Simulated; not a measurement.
The system is SiC (Moissanite 3C).

```
Si C
1.0
     3.03992    0.00000    0.00000
     1.51996    2.63265    0.00000
     1.51996    0.87755    2.48209
Si C
1 1
Direct
  0.00000 0.00000 0.00000
  0.75000 0.75000 0.75000
```

The cell isn't the ideal one: volume scaled by 0.96.

| Property | Result |
| --- | --- |
| Program | unnamed code |
| Task | relaxation of cell and atoms |
| Functional | PBEsol |
| Dispersion | D3(BJ) |
| Potentials or basis | all-electron LAPW, scalar-relativistic |
| Basis error allowed | 0.001 eV/atom |
| k mesh | 10 × 10 × 10 |
| Occupations | tetrahedron |
| Spin | no spin polarisation |

At the start: volume 9.93 Å³/atom.

Problem. How do energy, volume and symmetry change on relaxing?

Solution. Over 5 steps the energy falls by 3.7 meV/atom and the volume is 10.16 Å³/atom (+2.3 %); space group F-43m (No. 216, to 0.05 Å).

The path:
| step | energy change (eV) | largest force (eV/Å) | volume (Å³) |
| --- | --- | --- | --- |
| 1 | 0.0000 | 0.0000 | 19.86 |
| 2 | -0.0056 | 0.0000 | 20.09 |
| 3 | -0.0074 | 0.0000 | 20.31 |
| 4 | -0.0074 | 0.0000 | 20.32 |
| 5 | -0.0074 | 0.0000 | 20.32 |

Final structure:
```yaml
crystal:
  lattice:
    - [3.06282, 0.00000, 0.00000]
    - [1.53141, 2.65248, 0.00000]
    - [1.53141, 0.88416, 2.50078]
  atoms:
    - { symbol: Si, position: [0.00000, 0.00000, 0.00000] }
    - { symbol: C, position: [0.75000, 0.75000, 0.75000] }
```

Caveat: with tetrahedron occupations forces and stress needn't match the slope of the energy.

Run time: the PBEsol+D3(BJ) cell relaxation behind this (2 atoms in its input) needed 17 s of wall time on one thread of Arm Neoverse V2, with a peak memory of 0.25 GiB. The command was `dft run input.yaml --threads 1 --pin off --max-ram 3072MiB --backend cpu --events-out ev --progress --plain --runs-dir out`. The host was shared, so the time is rough. The program was a development build.
